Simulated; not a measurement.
One structure, 4 elements: CdO, CdS, CdSe, CdTe

Plane-wave DFT with scalar-relativistic PAW potentials, cutoff 420 eV, Γ-centred meshes chosen by cell and gap, Gaussian smearing with energies taken to zero width. Every cell was relaxed (cell and atoms) in a run of its own, within the symmetry of its start. Functional: PBEsol.

All members share space group F-43m and the same sites; only the element on one set of sites changes (O, S, Se, Te). Members needn't be the stable form of their composition. Energies over the elements, where given, are against the elements' standard states in the same functional (H₂, N₂, O₂ and halogens uncorrected, Hg as a solid). The first member:

Space group F-43m (No. 216). a = 5.052 Å, b = 5.052 Å, c = 5.052 Å, α = 90.00°, β = 90.00°, γ = 90.00°
```
atom site symmetry x y z
  Cd    4a      -43m  0.0000  0.0000  0.0000
   O    4d      -43m  0.2500  0.2500  0.7500
```

| compound | V (Å³/atom) | a (Å) | gap on mesh (eV) | energy over elements (eV/atom) |
| --- | --- | --- | --- | --- |
| CdO | 16.12 | 5.052 | 0.00 | -1.008 |
| CdSe | 28.13 | 6.083 | 0.48 | -0.573 |
| CdTe | 34.19 | 6.491 | 0.65 | -0.387 |

Q: Predict the member with S.

A: V (Å³/atom) 24.69, a (Å) 5.824, gap on mesh (eV) 1.01, energy over elements (eV/atom) -0.637. Interpolating linearly in period between O and Se would give 22.13 Å³/atom (10.4 % too small), with -0.790 eV/atom over the elements. Over the whole series the volume grows at each step down the group; a gap opens only for S, Se, Te (gaps under about 0.1 eV aren't resolved; a zero can be real, or an error of the semilocal functional, which closes small gaps); binding against the elements weakens. Less electronegative, larger anions gain less from charge transfer and lattice energy, in line with the weaker binding.

Spin-orbit coupling is left out, which matters for the bands of heavy elements.

Run times: 9 timed runs behind this (inputs of 2 to 32 atoms) took 2.6 to 14 s of wall time each (median 4.3 s), on 1 to 8 threads of various AMD EPYC and Intel Xeon processors (where recorded). Launch command of the longest: `dft run input.yaml --threads 2 --pin off --max-ram 5120MiB --backend cpu --events-out ev --progress --plain --runs-dir out`. Some hosts were shared with other jobs. The program was a development build.
